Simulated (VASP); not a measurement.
# AlAu (P4mm) in VASP: a series of runs, part 2 of 2

VASP 6.6.1.

**4. Single point, LDA (atom 2 (Au) moved by (-0.300, +0.000) A along y and z)**

Contents of INCAR:

```
SYSTEM = AlAu
PREC = Accurate ; ENCUT = 520
EDIFF = 1E-6 ; ISMEAR = 0
SIGMA = 0.15 ; LREAL = .FALSE.
LASPH = .TRUE. ; NELM = 100
ALGO = Fast ; ISIF = 2
LWAVE = .FALSE. ; LCHARG = .FALSE.
GGA = CA ; NBANDS = 14
```

Contents of KPOINTS:

```
Automatic mesh
0
G
  14 14 14
  0 0 0
```

Contents of POSCAR:

```
AlAu
1.0
    3.2239420000      0.0000000000      0.0000000000
    0.0000000000      3.2239420000      0.0000000000
    0.0000000000      0.0000000000      3.2239420000
Al Au
1 1
Direct
    0.0000000000      0.0000000000      0.0000000000
    0.5000000000      0.4069462168      0.5000000000
```

Potentials or basis: VASP PAW LDA potentials, release 64 (Al, Au).

Launch:

```sh
cat potpaw_LDA.64/Al/POTCAR potpaw_LDA.64/Au/POTCAR > POTCAR
mpirun -np 1 vasp_std > vasp.out
```

OUTCAR:

```text
SYSTEM = AlAu
   PREC = Accurate
   ENCUT = 520
   EDIFF = 1E-6
   ISMEAR = 0
   LREAL = .FALSE.
   LASPH = .TRUE.
   NELM = 100
   ISIF = 2
   GGA = CA

 ion  position               nearest neighbor table
   1  0.000  0.000  0.000-   2 2.63   2 2.63   2 2.63   2 2.63   2 2.98   2 2.98   2 2.98   2 2.98

   2  0.500  0.407  0.500-   1 2.63   1 2.63   1 2.63   1 2.63   1 2.98   1 2.98   1 2.98   1 2.98

  LATTYP: Found a simple cubic cell.
 ALAT       =     3.2239420000

  Lattice vectors:

 A1 = (   3.2239420000,   0.0000000000,   0.0000000000)
 A2 = (   0.0000000000,   3.2239420000,   0.0000000000)
 A3 = (   0.0000000000,   0.0000000000,   3.2239420000)

Analysis of symmetry for initial positions (statically):
=====================================================================
 Subroutine PRICEL returns:
 Original cell was already a primitive cell.

 Routine SETGRP: Setting up the symmetry group for a
 simple cubic supercell.

 Subroutine GETGRP returns: Found  8 space group operations
 (whereof  8 operations were pure point group operations)
 out of a pool of 48 trial point group operations.

The static configuration has the point symmetry C_4v.

Analysis of symmetry for dynamics (positions and initial velocities):
=====================================================================
 Subroutine PRICEL returns:
 Original cell was already a primitive cell.

 Routine SETGRP: Setting up the symmetry group for a
 simple cubic supercell.

 Subroutine GETGRP returns: Found  8 space group operations
 (whereof  8 operations were pure point group operations)
 out of a pool of 48 trial point group operations.

The dynamic configuration has the point symmetry C_4v.

 Subroutine INISYM returns: Found  8 space group operations
 (whereof  8 operations are pure point group operations),
 and found     1 'primitive' translations

----------------------------------------------------------------------------------------
[... 124 lines left out ...]
 non-spin polarized calculation
 RMM-DIIS sequential band-by-band and
 Gauss-broadening in eV      SIGMA  =   0.15
  energy-cutoff  :      520.00
  volume of cell :       33.51
 maximum number of plane-waves:       922
 NGX is ok and might be reduce to    24
   NGX = 11   NGY = 11   NGZ = 11

 number of electron      14.0000000 magnetization

 Free energy of the ion-electron system (eV)
  ---------------------------------------------------
  ext. energy  EPLUGINS =         0.00000000
  ---------------------------------------------------
  free energy    TOTEN  =        -9.11434994 eV

  energy without entropy =       -9.10491177  energy(sigma->0) =       -9.10963085

 E-fermi :   9.3484     XC(G=0): -11.6742

 val. band max:        9.3443493354   @ k =   0.1429   0.0714   0.2143
 cond. band min:       9.3570601990   @ k =   0.2857   0.0714   0.2857
 fundamental gap:      0.0127108636
 Fermi energy:         9.3484253067

 k-point     1 :       0.0000    0.0000    0.0000
  band No.  band energies     occupation
      1      -1.9560      2.00000
      2       2.6393      2.00000
      3       2.6896      2.00000
      4       4.4844      2.00000
      5       4.5672      2.00000
      6       4.5672      2.00000
      7      12.1996      0.00000
      8      12.1996      0.00000
      9      12.3989      0.00000
     10      15.6784      0.00000
     11      16.7851      0.00000
     12      16.9667      0.00000
     13      24.6679      0.00000
     14      24.6679      0.00000
[... 377 lines left out ...]
      1      -0.6024      2.00000
      2       2.8619      2.00000
      3       2.9812      2.00000
      4       3.9045      2.00000
      5       4.0030      2.00000
      6       4.5900      2.00000
      7       7.7030      2.00000
      8      13.2593      0.00000
      9      14.1551      0.00000
     10      16.0454      0.00000
     11      17.2913      0.00000
     12      20.2476      0.00000
     13      20.7262      0.00000
     14      22.1760      0.00000

 [... further k-points ...]

------------------------ aborting loop because EDIFF is reached ----------------------------------------

  FORCE on cell =-STRESS in cart. coord.  units (eV):
  Direction    XX          YY          ZZ          XY          YZ          ZX
  --------------------------------------------------------------------------------------
  -------------------------------------------------------------------------------------
  Total       -0.7870610     -1.2793701     -0.7870610     -0.0000000      0.0000000     -0.0000000
  in kB      -37.6320034    -61.1709331    -37.6320034     -0.0000000      0.0000000     -0.0000000
  external PRESSURE =     -45.4783133 kB  Pullay stress =       0.0000000 kB

 VOLUME and BASIS-vectors are now :
 -----------------------------------------------------------------------------
  energy-cutoff  :      520.00
  volume of cell :       33.51
      direct lattice vectors                 reciprocal lattice vectors
     3.223942000  0.000000000  0.000000000     0.310179277  0.000000000  0.000000000
     0.000000000  3.223942000  0.000000000     0.000000000  0.310179277  0.000000000
     0.000000000  0.000000000  3.223942000     0.000000000  0.000000000  0.310179277

 POSITION                                       TOTAL-FORCE (eV/Angst)
 -----------------------------------------------------------------------------------
      0.00000      0.00000      0.00000         0.000000     -0.425463     -0.000000
      1.61197      1.31197      1.61197        -0.000000      0.425463      0.000000
 -----------------------------------------------------------------------------------
    total drift:                                0.000000      0.000892      0.000000

  FREE ENERGIE OF THE ION-ELECTRON SYSTEM (eV)
  ---------------------------------------------------
  free  energy   TOTEN  =        -9.1143499361 eV

  energy  without entropy=       -9.1049117694  energy(sigma->0) =       -9.10963085
```

Wall time 46 s (1 thread of AMD EPYC 9R45 (Zen 5), shared host); peak memory 0.21 GiB.

What came out:

| Property | Result |
| --- | --- |
| Free energy | -9.1143 eV |
| Pressure | -4.5 GPa |
| Largest force | 0.425 eV/Å |
| Band gap on the k mesh | none (metal or under the smearing width) |

Forces on the atoms (eV/Å):
```
Al   0.000 -0.425  0.000
Au   0.000  0.425  0.000
```

**5. The runs side by side**

| cell | further INCAR settings | gap on the mesh (eV) | pressure (GPa) | largest force (eV/Å) |
| --- | --- | --- | --- | --- |
| atom 2 (Au) moved by (-0.150, +0.000) A along y and z | ALGO = Fast; EDIFF = 1e-07; NBANDS = 14 | none | -6.7 | 0.19 |
| atom 2 (Au) moved by (-0.150, -0.150) A along y and z | ALGO = Fast; EDIFF = 1e-06; NBANDS = 14 | none | -6.0 | 0.33 |
| atom 2 (Au) moved by (-0.300, +0.000) A along y and z | ALGO = Fast; EDIFF = 1e-06; NBANDS = 14 | none | -4.5 | 0.43 |

Alike in all rows: task single point; level LDA; potentials or basis VASP PAW LDA potentials, release 64 (Al, Au); no spin polarisation; k mesh 14 × 14 × 14; cutoff (eV) 520; smearing gaussian 0.15 eV.

Total energies depend on the potentials used, so only differences within one code and one set of settings carry meaning.
